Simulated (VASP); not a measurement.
# As: layer in an electric field

As, sheet, 8 atoms in the cell. PBE; PAW potentials As (PBE set).

Vacuum (Å): 10; k-point spacing in the plane (1/Å): 0.25; Starting cell: layer relaxed first with the same functional; Layers: 2; Field step (eV/Å): 0.1.

## Input

INCAR.step1:
```
PREC = Accurate
ENCUT = 270
EDIFF = 1E-7
ISMEAR = 0
SIGMA = 0.02
LREAL = False
LASPH = True
ALGO = Normal
NELM = 150
LWAVE = False
LCHARG = False
GGA = PE
KPAR = 4
LDIPOL = True
IDIPOL = 3
DIPOL = 0.5 0.5 0.5
AMIN = 0.01
EFIELD = -0.4
```

INCAR.step2, as INCAR.step1 but for:
```
- EFIELD = -0.4
+ EFIELD = -0.2
```

INCAR.step3 changes the same tag again: EFIELD = -0.1.

INCAR.step4, as INCAR.step3 but for:
```
- EFIELD = -0.1
```

INCAR.step5 to INCAR.step7 change the same tag again: EFIELD = 0.1, 0.2, 0.4.

KPOINTS:
```
Automatic mesh
0
Gamma
  6 7 1
  0 0 0
```

POSCAR:
```
As
1.0
    4.7342579020      0.0000000000      0.0000000000
    0.0000000000      3.6936359961      0.0000000000
    0.0000000000      0.0000000000     17.8242984033
As
8
Direct
    0.0000000000      0.0000000000      0.2805159500
    0.1406149159      0.0000000000      0.4154047600
    0.5000000000      0.5000000000      0.4154047600
    0.6406149159      0.5000000000      0.2805159500
    0.5000000000      0.0000000000      0.5845952400
    0.6406149159      0.0000000000      0.7194840500
    1.0000000000      0.5000000000      0.7194840500
    1.1406149159      0.5000000000      0.5845952400
```

Commands (each step's output is kept before the next begins):
```
cat potpaw_PBE.64/As/POTCAR > POTCAR
cp INCAR.step1 INCAR
mpirun -np 4 vasp_std > vasp.out
rm WAVECAR CHG
cp INCAR.step2 INCAR
mpirun -np 4 vasp_std > vasp.out
rm WAVECAR CHG
cp INCAR.step3 INCAR
mpirun -np 4 vasp_std > vasp.out
rm WAVECAR CHG
cp INCAR.step4 INCAR
mpirun -np 4 vasp_std > vasp.out
rm WAVECAR CHG
cp INCAR.step5 INCAR
mpirun -np 4 vasp_std > vasp.out
rm WAVECAR CHG
cp INCAR.step6 INCAR
mpirun -np 4 vasp_std > vasp.out
rm WAVECAR CHG
cp INCAR.step7 INCAR
mpirun -np 4 vasp_std > vasp.out
```

## Result

- Polarisability along the normal (Å³ per cell): 14.02
- 4 pi alpha over area (Å): 10.07

Field series:

| EFIELD (eV/Å) | dipole along z (e Å, as printed) | gap on the mesh (eV) |
|---|---|---|
| -0.400 | -0.3896 | 0.130 |
| -0.200 | -0.1947 | 0.153 |
| -0.100 | -0.0973 | 0.157 |
| 0.000 | 0.0000 | 0.158 |
| 0.100 | 0.0973 | 0.157 |
| 0.200 | 0.1947 | 0.153 |
| 0.400 | 0.3896 | 0.130 |

Limits: In strong fields electrons can gather in the vacuum; the last points may hold such a state; the ions are held, so this is the electronic part of the response; the two layers are stacked at a typed spacing and shift, which needn't be a natural stacking, and only the single layer was relaxed.

VASP 6.6.1 took 205 s on 4 cores (Intel Xeon Platinum 8259CL @ 2.50GHz (Skylake/Cascade Lake)), a shared host.
